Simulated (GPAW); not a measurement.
A run of GPAW 26.7.0 is set up as follows.

The input run.py:

```python
import numpy as np
from ase import Atoms
from ase.dft.bandgap import bandgap
from ase.io import write
from gpaw import GPAW, PW
from gpaw.response.bse import BSE

atoms = Atoms(['As', 'As', 'Ga', 'Al'],
              cell=[[2.0056614335, 1.1579691685, 6.5458783057],
                    [-2.0056614335, 1.1579691685, 6.5458783057],
                    [0.0, -2.3159383371, 6.5458783057]],
              scaled_positions=[[0.37473107, 0.37473107, 0.37473107],
                                [0.87515576, 0.87515576, 0.87515576],
                                [0.49987105, 0.49987105, 0.49987105],
                                [0.00024112, 0.00024112, 0.00024112]],
              pbc=True)

calc = GPAW(mode=PW(450),
            xc='LDA',
            kpts={'size': (6, 6, 6), 'gamma': True},
            occupations={'name': 'fermi-dirac', 'width': 0.001},
            nbands=18,
            convergence={'density': 1e-06},
            maxiter=150,
            txt='gpaw.txt')
atoms.calc = calc
energy = atoms.get_potential_energy()
calc.write('gs.gpw')
write('result.traj', atoms)
print(f'Energy: {energy:.6f} eV')
print('Fermi level:', round(calc.get_fermi_level(), 4), 'eV')
print(f'Gap: {bandgap(calc)[0]:.4f} eV, direct: {bandgap(calc, direct=True)[0]:.4f} eV')

dense = calc.fixed_density(kpts={'size': (5, 5, 5), 'gamma': True},
                           nbands=94, convergence={'bands': 88, 'eigenstates': 1e-7},
                           update_fermi_level=True, txt='dense.txt')
dense.write('dense.gpw', mode='all')
gap = bandgap(dense, direct=True)[0]
print(f'Direct gap on the dense mesh: {gap:.4f} eV')

bse = BSE('dense.gpw',
          ecut=40,
          valence_bands=range(5, 8),
          conduction_bands=range(8, 11),
          nbands=88,
          mode='BSE',
          integrate_gamma='sphere',
          direction=0,
          txt='bse.txt',
          eshift=1.36)
bse.get_dielectric_function(w_w=np.linspace(0, 12, 241), eta=0.1, filename='bse.csv', write_eig='eig.dat')
_, energies, weights = np.loadtxt('eig.dat', unpack=True)
bright = energies[weights > 1e-3 * weights.max()]
print(f'Lowest exciton {energies.min():.4f} eV, lowest bright one {bright.min():.4f} eV')
```

Potentials or basis: the program's PAW data sets (release 1.2.1) made for this functional, pw.

The run is started by

```bash
$ OMP_NUM_THREADS=1 python run.py
```

(1) Estimate the exciton binding energy.

(2) What does it give for the band gap on the k mesh, mean-field level?

Answers

(1) 0.08 eV.

(2) 0.74 eV, direct.

Caveat: the band lists can cut through equal levels, which moves peak heights; the k mesh is coarse; on so coarse a mesh excitons come out too strongly bound; on this mesh the treatment of q = 0 moves the result by about a tenth of an eV; the long-wavelength limit can be off by a per cent or two; the static dielectric constant lacks the antiresonant part and is too small; spectra need much finer meshes, so this one isn't converged; an odd mesh through Γ misses points on the zone boundary, where band edges often lie; the program warned that so skewed a cell can give wrong results.

Timing: the GPAW run behind this (4 atoms in its input) needed 24 min of wall time on one thread of Arm Neoverse V2. The host was shared with other jobs.
